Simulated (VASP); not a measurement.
CaCl2:

```xyz
6
Lattice="6.4052 0.0000 0.0000 0.0000 6.4052 0.0000 0.0000 0.0000 4.1843" Properties=species:S:1:pos:R:3 pbc="T T T"
Ca    0.0000    0.0000    0.0000
Ca    3.2026    3.2026    2.0922
Cl    1.2605    5.1447    2.0922
Cl    1.9421    1.9421    0.0000
Cl    5.1447    1.2605    2.0922
Cl    4.4631    4.4631    0.0000
```

The cell comes from a database or a generator and needn't be the stable form of this composition.

Program: VASP 6.6.1. Alike in all runs: task band structure; no spin polarisation; cell as given; k mesh 4 × 4 × 7; cutoff (eV) 520; smearing fermi-dirac 0.05 eV.

Question: Order these runs on this cell by their pressure, lowest first.
A. level PBEsol; potentials or basis VASP PAW PBE potentials, release 64 (Ca_sv, Cl); further INCAR settings ALGO = Normal; EDIFF = 1e-06
B. level RPBE; potentials or basis VASP PAW PBE potentials, release 64 (Ca_sv, Cl); further INCAR settings ALGO = Normal; EDIFF = 1e-06
C. level LDA; potentials or basis VASP PAW LDA potentials, release 64 (Ca_sv, Cl); further INCAR settings ALGO = Normal; EDIFF = 1e-07

Answer: C (-2.8 GPa), A (-1.0 GPa), B (2.5 GPa).

Caveats: the PAW data sets were made with another functional, which shifts forces and pressure a little (some runs).

Runs at the PBE level aren't shown here.

Wall-clock times with 6 atoms in the input: PBEsol band structure, 4 min; RPBE band structure, 5.6 min; LDA band structure, 7.3 min. They ran on one MPI rank of Intel Xeon Platinum 8375C (Ice Lake). Launch command: `mpirun -np 1 vasp_std > vasp.out`. The times give a sense of scale, and aren't a controlled comparison. The hosts were shared with other jobs, which can slow a run.
